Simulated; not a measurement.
Clean, relaxed (010) surface of TiSi$_{2}$, space group Cmcm (No. 63) (top face towards +c; atoms held fixed, by place in the list: 1, 2, 3, 4, 5, 6):

```xyz
12
Lattice="3.5170 0.0000 0.0000 0.0000 3.5556 0.0000 0.0000 0.0000 28.3829" Properties=species:S:1:pos:R:3 pbc="T T T"
Si    0.0000    0.8889    8.5000
Si    1.7585    2.6667    8.5075
Ti    1.7585    0.8889   10.4728
Si    0.0000    2.6667   11.0401
Si    0.0000    0.8889   12.6415
Ti    1.7585    2.6667   13.2088
Si    1.7585    0.8889   15.1874
Si    0.0000    2.6667   15.2019
Ti    0.0000    0.8889   17.1541
Si    1.7585    2.6667   17.8286
Si    1.7585    0.8889   19.5948
Ti    0.0000    2.6667   19.7423
```

The calculation used DFT PBEsol, scalar-relativistic, plane waves, PAW. Cutoff 420 eV; k points 8×8×1 on the computed 12-atom cell (Γ-centred); Gaussian smearing, width 0.10 eV; no spin polarisation. The cell repeats along c with a dipole correction in the vacuum.

Pt (atom) is adsorbed on the top face, one adsorbate per 12.5 Å², and relaxed from 3 starting sites (fractions of a and b). E_ads counts from the clean slab and the free adsorbate (spin-polarised where it has unpaired electrons); negative means bound. Heights count from the highest slab atom after relaxation. Δφ is the top face's. Δp counts per cell along +c. Bonded neighbours lie within 1.25 times the sum of covalent radii (1.35 for H) and, on that scale, within 12 % of the closest. With the adsorbate the cell is lengthened along c to keep the vacuum.

```json
{"start": "top (Ti) at (0.00, 0.75)", "ends at": "(0.00, 0.75), 1 bonded neighbour (Ti)", "E_ads (eV)": "-5.18", "height (Å)": "2.22", "shortest contact": "Pt–Ti 2.22 Å", "Δφ (eV)": "+1.08", "Δp (e·Å)": "-0.074"}
{"start": "hollow (Si-Si) at (0.00, 0.25)", "ends at": "(0.00, 0.25), 2 bonded neighbours (Ti)", "E_ads (eV)": "-6.32", "height (Å)": "1.75", "shortest contact": "Pt–Ti 2.49 Å", "Δφ (eV)": "+0.88", "Δp (e·Å)": "-0.061"}
{"start": "bridge (Si-Ti) at (0.25, 0.00)", "ends at": "(0.50, 0.25), 5 bonded neighbours (Si and Ti)", "E_ads (eV)": "-6.50", "height (Å)": "1.41", "shortest contact": "Pt–Si 2.22 Å", "Δφ (eV)": "+1.30", "Δp (e·Å)": "-0.090"}
```

Among the sites tried, the lowest end comes from the bridge (Si-Ti) at (0.25, 0.00) start; other sites may lie lower.

Each end is the local minimum or symmetric point that its start leads to.

The adsorbed runs have no spin polarisation, so weakly bound open-shell ends lie too high.

The reference crystal is a form of TiSi2, which isn't its usual structure.

Wall-clock times, where recorded: PBEsol cell relaxation (6 atoms), 94 s; PBEsol relaxation (4 runs, 12 to 13 atoms), 4.1 to 16 min each; PBEsol single point, 7.2 min. They ran on one thread of various Intel Xeon processors (where recorded). Launch command of the longest: `dft run input.yaml --threads 1 --pin off --max-ram 2560MiB --backend cpu --events-out ev --progress --plain --runs-dir out`. The times give a sense of scale, and aren't a controlled comparison. Some hosts were shared, and the program was a development build.
